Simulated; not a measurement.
SrAlGeH: what symmetry allows forces and stress to be

```yaml
crystal:
  lattice:
    - [4.59345, 0.00000, 0.00000]
    - [-2.29672, 3.97804, 0.00000]
    - [0.00000, 0.00000, 4.90175]
  atoms:
    - { symbol: Sr, position: [0.33333, 0.66667, 0.98622] }
    - { symbol: Al, position: [0.00000, 0.00000, 0.47359] }
    - { symbol: Ge, position: [0.66667, 0.33333, 0.56277] }
    - { symbol: H, position: [0.00000, 0.00000, 0.10662] }
```

The calculation used DFT PBE, scalar-relativistic, plane waves, PAW.

Cutoff 420 eV; k points 9×9×8 on the computed 4-atom cell (Γ-centred); Gaussian smearing, width 0.05 eV; no spin polarisation.

This distorted cell has space group P3m1, with 6 operations.

**Question.** Without a calculation: in which directions can each atom feel a force?

**Answer.** A force must be left unchanged by every operation that keeps its atom in place, so it lies in the space that those operations leave fixed. Atoms that the group maps onto each other feel forces of one size.
```json
{"atom": "Sr1", "site symmetry": "3m.", "operations at the site": "6", "equivalent to atom": "1", "allowed force (Cartesian)": "along (0.00, 0.00, 1.00)"}
{"atom": "Al2", "site symmetry": "3m.", "operations at the site": "6", "equivalent to atom": "2", "allowed force (Cartesian)": "along (0.00, 0.00, 1.00)"}
{"atom": "Ge3", "site symmetry": "3m.", "operations at the site": "6", "equivalent to atom": "3", "allowed force (Cartesian)": "along (0.00, 0.00, 1.00)"}
{"atom": "H4", "site symmetry": "3m.", "operations at the site": "6", "equivalent to atom": "4", "allowed force (Cartesian)": "along (0.00, 0.00, 1.00)"}
```

That leaves 4 independent force components of 12, tied by 1 condition that the forces sum to zero, so 3 remain. A relaxation in this cell that keeps the symmetry moves the atoms in these directions alone.

**Question.** And the stress tensor?

**Answer.** It must be invariant under the point group, which leaves 2 independent components: yz, xz, xy vanish; xx = yy.

**Question.** Do the computed values obey this?

**Answer.** Yes. Forces (eV/Å):
```
Sr1  0.000  0.000  0.268
Al2  0.000  0.000 -0.510
Ge3  0.000  0.000 -0.005
H4   0.000  0.000  0.246
```

Stress (GPa, compression positive, xx yy zz yz xz xy): -8.21 -8.21 -2.02 0.00 0.00 0.00. The program imposes the same operations on density, forces and stress, so this confirms the analysis and is no independent test of the calculation.

Time and hardware: the PBE single point behind this (4 atoms in its input) needed 13 s on one thread (processor not recorded). The program was a development build.
